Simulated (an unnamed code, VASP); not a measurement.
## One calculation of Mg3Sb2, two programs

```
Sb Mg
1.0
     4.58200    0.00000    0.00000
    -2.29100    3.96813    0.00000
     0.00000    0.00000    7.24400
Sb Mg
2 3
Cartesian
  2.2910 1.3227 5.5417
  0.0000 2.6454 1.7023
  0.0000 0.0000 0.0000
  2.2910 1.3227 2.6803
  0.0000 2.6454 4.5637
```

Alike in both runs: task relaxation of cell and atoms; functional PBE; k mesh 7 × 7 × 4; occupations fermi-dirac, width 0.05 eV; no spin polarisation.

```csv
,VASP,unnamed code
version,VASP 6.6.1,unnamed code
potentials or method,"VASP PAW PBE potentials, release 64 (Sb, Mg_pv)",unnamed-code PAW
plane-wave cutoff (eV),600,420
valence electrons in the cell,34,60
```

```tsv
	VASP	unnamed code	unnamed code less VASP
gap on the k mesh at the Fermi level, each at its own relaxed structure (eV)	0.20	0.21	+0.009
relaxed volume (Å³/atom)	26.49	26.60	+0.107
relaxed cell length with the largest relative difference (Å)	4.588	4.597	+0.0090
energy change over the relaxation (meV/atom)	-8	-7	+0.4
```

The two sets of potentials don't hold the same shells in valence.

Caveats: spin-orbit coupling is left out, which moves the levels of the heavy elements; an odd mesh through Γ misses points on the zone boundary, where band edges often lie (VASP); odd divisions of the mesh miss points on the zone boundary, where band edges often lie, so the gap on the mesh can be too wide (unnamed code); the plane-wave basis is chosen anew once the cell has moved, so the energies of steps on either side of that aren't comparable (unnamed code). Zero-point motion and thermal expansion aren't in these numbers.

Time and hardware:

- unnamed code: 23 s of wall time on 2 threads of an Arm Neoverse V1, started by `dft run input.yaml --threads 2 --pin off --max-ram 5632MiB --backend cpu --events-out ev --progress --plain --runs-dir out`.

Each time is that of a single run on a host shared with other jobs, which can slow it. The unnamed code's time covers its whole relaxation, of 5 steps. The unnamed code was a development build.
